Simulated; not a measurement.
**Levels at Γ against strain in BP**

```
CELL_PARAMETERS angstrom
0.00000 2.26900 2.26900
2.26900 0.00000 2.26900
2.26900 2.26900 0.00000
ATOMIC_POSITIONS crystal
B 0.00000 0.00000 0.00000
P 0.75000 0.75000 0.75000
```

Atom numbers follow the list: B1, P2.

The geometry is COD entry 9008835, unchecked; take it as a test cell.

Computed with an electronic-structure code, DFT, LDA, all-electron LAPW, scalar-relativistic.

The runs use a Γ-centred 15×15×15 k mesh, Fermi–Dirac smearing of 0.05 eV, basis error target 1 meV/atom, no spin polarisation.

The strain is applied along the Cartesian axes of the cell as listed (γ is the engineering shear, twice εxy = εyz = εzx). Fractional coordinates are held (clamped ions).

Only quantities that a quadratic follows smoothly over the whole series are listed; rougher ones are left out.

```tsv
γ	singlet less doublet of the top filled triplet at Γ (eV)
-0.0300	0.061
-0.0200	0.052
-0.0100	0.031
0.0000	0.000
0.0100	-0.042
0.0300	-0.157
```

**Question.** Fit the series and give the slopes at zero strain.

**Answer.** Least-squares fits y = p0 + p1 x + p2 x² to the rows give singlet less doublet of the top filled triplet at Γ (eV): p1 = -3.64, p2 = -53. These are clamped-ion slopes; letting the atoms relax inside the sheared cell changes them.

**Question.** One run, at γ = 0.0200, is withheld. Predict its row.

**Answer.** The fits give -0.094; the run gave -0.094.

Timing: 7 timed runs behind this (inputs of 2 atoms) took 19 to 42 s of wall time each (median 41 s), on one thread of Arm Neoverse V1 or Arm Neoverse V2. Launch command: `dft run input.yaml --threads 1 --pin off --max-ram 3072MiB --backend cpu --events-out ev --progress --plain --runs-dir out`. The hosts were shared, so the times are rough. The program was a development build.
